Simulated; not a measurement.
Crystal: EuZn2Sb2.

```
Eu Sb Zn
1.0
     4.51087    0.00000    0.00000
    -2.25543    3.90652    0.00000
     0.00000    0.00000    7.52255
Eu Sb Zn
1 2 2
Direct
  0.00000 0.00000 0.00000
  0.33333 0.66667 0.26743
  0.66667 0.33333 0.73257
  0.33333 0.66667 0.63850
  0.66667 0.33333 0.36150
```

The cell is a database's computed one.

- Program: an electronic-structure code
- Task: relaxation of cell and atoms
- Functional: revPBE
- Dispersion: D3(BJ)
- Potentials or basis: built-in PAW
- Cutoff: 420 eV (not typed: the program's choice for these potentials)
- k mesh: 7 × 7 × 4
- Occupations: fermi-dirac, width 0.05 eV
- Spin: collinear spin, ferromagnetic start
- Starting moments: [7.0, 0.0, 0.0, 0.0, 0.0] μB

At the start: volume 26.51 Å³/atom.

Question: How do energy, volume and symmetry change on relaxing?

Answer: It ends after 7 steps and the volume is 24.96 Å³/atom (-5.8 %); space group P-3m1 (No. 164, to 0.05 Å); moment 6.95 μB per cell.

Step by step:
```
step  energy change (eV)  largest force (eV/Å)  volume (Å³)
   1              0.0000                0.1651       132.56
   2             -0.0729                0.1277       123.17
   3             -0.0819                0.0429       125.10
   4             -0.0828                0.0158       125.03
   5             -0.0831                0.0127       124.74
   6             -0.0831                0.0001       124.81
   7             -0.0796                0.0006       124.81
```

Final structure:
```
Eu Sb Zn
1.0
     4.46807    0.00000    0.00000
    -2.23403    3.86946    0.00000
     0.00000    0.00000    7.21897
Eu Sb Zn
1 2 2
Direct
  0.00000 0.00000 0.00000
  0.33333 0.66667 0.26025
  0.66667 0.33333 0.73975
  0.33333 0.66667 0.64009
  0.66667 0.33333 0.35991
```

Caveat: the plane-wave basis is chosen anew once the cell has moved, so the energies of steps on either side of that aren't comparable; a cell with one magnetic atom can't hold antiferromagnetic order, which such compounds often take; without U or exact exchange the f levels are misplaced, which can close gaps and shift moments and volumes; pairwise dispersion overbinds metals, which lowers pressure and volume; the PAW data sets come from PBE, with cores solved anew for the run's functional, which leaves a small shift of forces and pressure.

Timing: the revPBE+D3(BJ) cell relaxation behind this (5 atoms in its input) took 34 s of wall time on 2 threads of AMD EPYC 9R45 (Zen 5), with a peak memory of 0.7 GiB. The command was `dft run input.yaml --threads 2 --pin off --max-ram 5632MiB --backend cpu --events-out ev --progress --plain --runs-dir out`. The host was shared, and the program was a development build.
